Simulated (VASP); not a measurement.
# Settings for MgSe: optical spectrum of independent particles

MgSe, Fm-3m (no. 225), 2 atoms in the cell. PBE, independent-particle dielectric function; PAW potentials Se_GW, Mg_GW (PBE set). VASP 6.6.1.

Wanted: ε at zero frequency, electronic within 1 %; spectrum (imaginary part of ε) within 10 %.

POSCAR:
```
MgSe
1.0
    0.0000000000      2.7255000000      2.7255000000
    2.7255000000      0.0000000000      2.7255000000
    2.7255000000      2.7255000000      0.0000000000
Se Mg
1 1
Direct
    0.5000000000      0.5000000000      0.5000000000
    0.0000000000      0.0000000000      0.0000000000
```

The series start from Bands in all (NBANDS): 14; Plane-wave cutoff (eV): 240; Energy points: 2000; k mesh: 8 × 8 × 8; Precision mode: Accurate; Electronic algorithm: Normal. Each series keeps the choices made before it, and each single choice may use up half of a tolerance. Times cover all steps of a run.

## Bands in all (NBANDS)

| Bands in all (NBANDS) | ε at zero frequency, electronic | Spectrum (imaginary part of ε), largest deviation against the largest value | Time (s) |
|---|---|---|---|
| 7 | 6.772 | 8.9 % | 5.3 |
| 10 | 7.134 | 0.82 % | 5.2 |
| 14 | 7.192 | 0.85 % | 5.3 |
| 20 | 7.207 | 0.66 % | 6.0 |
| 28 | 7.211 | 0.5 % | 6.1 |
| 44 (reference) | 7.212 | 0 % | 6.3 |

## Plane-wave cutoff (eV)

| Plane-wave cutoff (eV) | ε at zero frequency, electronic | Spectrum (imaginary part of ε), largest deviation against the largest value | Time (s) |
|---|---|---|---|
| 130 | 7.306 | 15 % | 4.8 |
| 160 | 7.263 | 9.5 % | 5.2 |
| 190 | 7.2 | 1.8 % | 6.1 |
| 240 | 7.192 | 0.4 % | 5.3 |
| 290 (reference) | 7.195 | 0 % | 6.7 |

## Energy points

| Energy points | ε at zero frequency, electronic | Spectrum (imaginary part of ε), largest deviation against the largest value | Time (s) |
|---|---|---|---|
| default | 7.2 | 0.59 % | 5.3 |
| 2000 | 7.2 | 0.072 % | 6.1 |
| 4000 (reference) | 7.2 | 0 % | 6.6 |

## k mesh

| k mesh | ε at zero frequency, electronic | Spectrum (imaginary part of ε), largest deviation against the largest value | Time (s) |
|---|---|---|---|
| 4 × 4 × 4 | 9.505 | 160 % | 5.4 |
| 5 × 5 × 5 | 8.188 | 122 % | 5.3 |
| 7 × 7 × 7 | 7.33 | 48 % | 5.2 |
| 8 × 8 × 8 | 7.2 | 42 % | 5.3 |
| 11 × 11 × 11 | 7.093 | 17 % | 5.9 |
| 14 × 14 × 14 | 7.08 | 9.2 % | 6.5 |
| 17 × 17 × 17 | 7.079 | 10 % | 7.6 |
| 22 × 22 × 22 | 7.079 | 9 % | 9.9 |
| 27 × 27 × 27 (reference) | 7.079 | 0 % | 13 |

## Precision mode

| Precision mode | ε at zero frequency, electronic | Spectrum (imaginary part of ε), largest deviation against the largest value | Time (s) |
|---|---|---|---|
| Accurate | 7.079 | 0 % | 13 |
| Normal | 7.078 | 0.028 % | 8.4 |
| Single | 7.08 | 0.088 % | 13 |

## Electronic algorithm

| Electronic algorithm | ε at zero frequency, electronic | Spectrum (imaginary part of ε), largest deviation against the largest value | Time (s) |
|---|---|---|---|
| Normal | 7.078 | 0 % | 8.4 |
| Fast | 7.078 | 0.022 % | 8.4 |

## Question

The rows run from the loosest to the tightest (no order: precision mode, electronic algorithm). For each series: choose the loosest value from which every tighter one stays within half of the tolerance; where there is no order, keep the first row unless others stay within half of the tolerance and take at least 30 % less time, and then take the fastest.

## Answer

- Bands in all (NBANDS): 14
- Plane-wave cutoff (eV): 190
- Energy points: default
- k mesh: 27 × 27 × 27, the tightest run, since the next looser one is off by more than half of the tolerance (convergence isn't shown beyond it)
- Precision mode: Normal
- Electronic algorithm: Normal

## All choices together

| Input | ε at zero frequency, electronic | Spectrum (imaginary part of ε), largest deviation against the largest value | Time (s) |
|---|---|---|---|
| bands, energy points, smearing and complex shift left to the defaults, ground-state mesh (naive) | 6.982 | 25 % | 4.7 |
| chosen settings | 7.078 | 0.98 % | 8.4 |
| reference settings throughout | 7.096 | 0 % | 37 |

The chosen settings stay within the tolerance of the reference run, but the reference itself isn't shown to be converged in: k mesh.

## The input

INCAR.step1:
```
SYSTEM = MgSe
PREC     = Normal         ! precision mode
ENCUT    = 190            ! plane-wave cutoff, eV
ISMEAR   = 0              ! smearing method
SIGMA    = 0.02           ! smearing width, eV
EDIFF    = 1E-7           ! SCF threshold, eV
LASPH    = .TRUE.         ! aspherical terms in the spheres
KPAR     = 4            
LWAVE    = .FALSE.        ! write WAVECAR
LCHARG   = .TRUE.         ! write CHGCAR
GGA      = PE             ! functional
```

INCAR.step2:
```
SYSTEM = MgSe
PREC     = Normal         ! precision mode
ENCUT    = 190            ! plane-wave cutoff, eV
ISMEAR   = 0              ! smearing method
SIGMA    = 0.05           ! smearing width, eV
EDIFF    = 1E-6           ! SCF threshold, eV
LASPH    = .TRUE.         ! aspherical terms in the spheres
KPAR     = 4            
LWAVE    = .FALSE.        ! write WAVECAR
LCHARG   = .FALSE.        ! write CHGCAR
ICHARG   = 11             ! starting density
LOPTICS  = .TRUE.         ! frequency-dependent dielectric function
NBANDS   = 14             ! bands
CSHIFT   = 0.1          
ALGO     = Normal         ! electronic algorithm
GGA      = PE             ! functional
```

KPOINTS.step1:
```
k-points
0
Gamma
  8 8 8
```

KPOINTS.step2:
```
Automatic mesh
0
Gamma
  27 27 27
  0 0 0
```

Commands (each step's output is kept before the next begins):
```
cat potpaw_PBE.64/Se_GW/POTCAR potpaw_PBE.64/Mg_GW/POTCAR > POTCAR
cp INCAR.step1 INCAR
cp KPOINTS.step1 KPOINTS
mpirun -np 4 vasp_std > vasp.out
cp INCAR.step2 INCAR
cp KPOINTS.step2 KPOINTS
mpirun -np 4 vasp_std > vasp.out
```

Limits: The pull between electron and hole is left out; the onset follows the functional's gap, which semilocal functionals usually make too small; spectra are compared up to 12 eV.

The chosen input took VASP 6.6.1 8.4 s on 4 cores (Intel Xeon Platinum 8375C @ 2.90GHz (Ice Lake)), a shared host.

## An input that fails: one empty band

It runs to its end, but against the unchanged starting input it is off by 30 % in the ε at zero frequency, electronic, 67 % in the spectrum (imaginary part of ε).

Changes against the starting input:
```
(step 2)
- NBANDS = 14
+ NBANDS = 5
```
